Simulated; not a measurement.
Molecular dynamics on a 2×2×2 supercell (32 atoms) of ScF3 (Pm-3m), relaxed with r2SCAN. Forces come from PBE: Langevin thermostat and barostat (NPT), 1300 K, steps of 2 fs. Computed, non-magnetic; the trajectory is short and the cell small, so nothing here is a converged average.

```yaml
crystal:
  lattice:
    - [8.0595120066, 0.0, 0.0]
    - [0.0, 8.0595120066, 0.0]
    - [0.0, 0.0, 8.0595120066]
  atoms:
    - { symbol: Sc, position: [0.0, 0.0, 0.0] }
    - { symbol: F, position: [0.25, 0.0, 0.0] }
    - { symbol: F, position: [0.0, 0.25, 0.0] }
    - { symbol: F, position: [0.0, 0.0, 0.25] }
    - { symbol: Sc, position: [0.0, 0.0, 0.5] }
    - { symbol: F, position: [0.25, 0.0, 0.5] }
    - { symbol: F, position: [0.0, 0.25, 0.5] }
    - { symbol: F, position: [0.0, 0.0, 0.75] }
    - { symbol: Sc, position: [0.0, 0.5, 0.0] }
    - { symbol: F, position: [0.25, 0.5, 0.0] }
    - { symbol: F, position: [0.0, 0.75, 0.0] }
    - { symbol: F, position: [0.0, 0.5, 0.25] }
    - { symbol: Sc, position: [0.0, 0.5, 0.5] }
    - { symbol: F, position: [0.25, 0.5, 0.5] }
    - { symbol: F, position: [0.0, 0.75, 0.5] }
    - { symbol: F, position: [0.0, 0.5, 0.75] }
    - { symbol: Sc, position: [0.5, 0.0, 0.0] }
    - { symbol: F, position: [0.75, 0.0, 0.0] }
    - { symbol: F, position: [0.5, 0.25, 0.0] }
    - { symbol: F, position: [0.5, 0.0, 0.25] }
    - { symbol: Sc, position: [0.5, 0.0, 0.5] }
    - { symbol: F, position: [0.75, 0.0, 0.5] }
    - { symbol: F, position: [0.5, 0.25, 0.5] }
    - { symbol: F, position: [0.5, 0.0, 0.75] }
    - { symbol: Sc, position: [0.5, 0.5, 0.0] }
    - { symbol: F, position: [0.75, 0.5, 0.0] }
    - { symbol: F, position: [0.5, 0.75, 0.0] }
    - { symbol: F, position: [0.5, 0.5, 0.25] }
    - { symbol: Sc, position: [0.5, 0.5, 0.5] }
    - { symbol: F, position: [0.75, 0.5, 0.5] }
    - { symbol: F, position: [0.5, 0.75, 0.5] }
    - { symbol: F, position: [0.5, 0.5, 0.75] }
kpoints:
  mp_grid: { grid: [2, 2, 2] }
hamiltonian:
  xc: pbe
scf:
  occupations: { method: fermi_dirac, width: 0.112 }
md:
  ensemble: npt_langevin
  temperature: 1300
  timestep: 2.0
  n_steps: 40
  initial_velocities: maxwell_boltzmann
  seed: 9183
```

Command: `dft run input.yaml --threads 4 --pin off --max-ram 3686MiB --backend cpu --events-out ev --progress --plain --runs-dir out`. It ended after 7.6 min on 4 threads of Arm Neoverse V1 (shared host), load about 0.9 per core; peak host memory 2.5 GiB.

```
step  t (fs)  T (K)  free energy F from step 0 (meV/atom)  kinetic energy (meV/atom)  pressure (GPa)  volume (Å³/atom)  largest force (eV/Å)
   0       0   1259                                   0.0                      162.8            3.41             16.36                  0.00
   1       2   1187                                   2.4                      153.4            3.41             16.36                  0.61
   2       4   1206                                   9.5                      155.9            3.60             16.36                  1.26
   3       6   1146                                  20.7                      148.1            3.81             16.37                  1.97
   4       8   1052                                  34.9                      136.0            4.06             16.37                  2.84
   5      10    957                                  50.0                      123.7            4.29             16.38                  3.61
   6      12    803                                  62.9                      103.8            4.34             16.39                  4.08
   7      14    741                                  71.6                       95.7            4.28             16.40                  4.20
   8      16    644                                  76.1                       83.3            4.01             16.42                  4.13
   9      18    578                                  76.4                       74.7            3.59             16.45                  3.89
  10      20    614                                  73.8                       79.3            3.15             16.48                  3.87
  11      22    623                                  70.5                       80.6            2.66             16.51                  4.02
  12      24    733                                  67.7                       94.8            2.29             16.53                  4.10
  13      26    822                                  65.9                      106.2            1.94             16.55                  4.08
  14      28    881                                  65.7                      113.9            1.63             16.58                  3.94
  15      30    863                                  67.7                      111.6            1.39             16.61                  3.76
  16      32    866                                  70.9                      112.0            1.25             16.63                  3.54
  17      34    892                                  74.8                      115.3            1.21             16.66                  3.20
  18      36    855                                  78.7                      110.6            1.14             16.68                  2.88
  19      38    865                                  82.5                      111.9            1.09             16.71                  2.76
  20      40    858                                  87.2                      111.0            1.06             16.74                  2.73
  21      42    845                                  92.8                      109.2            1.06             16.77                  2.90
  22      44    788                                  99.0                      101.9            1.03             16.79                  2.97
  23      46    748                                 105.5                       96.7            1.01             16.82                  2.94
  24      48    752                                 111.6                       97.2            1.00             16.85                  2.83
  25      50    773                                 116.7                       99.9            0.93             16.88                  2.98
  26      52    795                                 119.8                      102.8            0.76             16.90                  3.06
  27      54    775                                 121.1                      100.2            0.48             16.93                  2.95
  28      56    797                                 120.9                      103.1            0.16             16.95                  2.86
  29      58    866                                 119.2                      112.0           -0.20             16.97                  3.03
  30      60    920                                 117.0                      118.9           -0.59             17.00                  3.13
  31      62    995                                 115.0                      128.6           -0.95             17.02                  3.16
```

The temperature starts at 1259 K, is lowest at step 9 (578 K, 18 fs) and ends at 995 K. The thermostat hasn't had time to restore it. The atoms start on their lattice sites with kinetic energy alone, so much of it first passes into potential energy. The job's limit cut the run after 31 of 40 steps.

Positions (Å) and forces (eV/Å) at step 31:
```
cell (Å): 8.167 0.000 0.000; 0.000 8.167 0.000; 0.000 0.000 8.167
Sc  -0.161  -0.118  -0.017     1.659  -2.381   1.249
F    2.096  -0.303   0.184     0.117   0.156  -0.924
F   -0.017   1.831   0.121     0.028   0.100  -0.302
F    0.355  -0.114   1.960    -0.759   0.621   0.276
Sc   0.331   0.160   4.165    -2.010  -0.024  -0.711
F    2.196   0.027   3.948     1.843  -0.076   0.109
F    0.047   2.212   4.533     0.615  -0.145   0.140
F    0.043  -0.398   6.160     0.305   0.580  -0.048
Sc  -0.140   3.777   0.292     0.382   2.264  -0.902
F    2.050   3.775  -0.062    -0.240   0.338   0.377
F   -0.299   5.918   0.241     0.124   0.409   0.469
F    0.029   3.819   2.246    -0.169   0.205   0.454
Sc  -0.035   4.234   4.422     0.670   0.101   0.083
F    1.921   4.167   4.353     0.542   0.257  -0.565
F    0.068   6.391   3.896    -0.245  -1.731   0.535
F   -0.131   4.444   6.485     0.413  -0.548  -1.657
Sc   4.046  -0.037  -0.230    -1.252   0.613   1.356
F    6.050  -0.043  -0.176     0.069   0.034   0.012
F    4.157   1.936  -0.064    -0.244   0.529  -0.088
F    4.074   0.331   2.064     0.404  -0.789  -0.315
Sc   4.294   0.031   3.978     0.579   0.717  -0.628
F    6.528   0.387   3.943    -1.814  -0.432   0.063
F    4.140   2.124   3.956    -0.279  -0.852  -0.091
F    3.802   0.217   5.990     0.453  -0.413  -0.289
Sc   4.016   4.086  -0.114     0.423  -1.314  -1.705
F    6.124   3.727  -0.277    -0.699   0.053   0.655
F    4.278   6.090  -0.081    -0.196  -0.308  -0.135
F    4.344   4.027   1.854    -0.229   0.234   0.289
Sc   4.258   4.043   3.840    -1.150   0.358   1.896
F    6.124   3.695   4.157     0.702   0.831  -0.053
F    4.574   6.174   3.998    -0.296  -0.094  -0.077
F    3.999   3.855   5.932     0.252   0.710   0.528
```
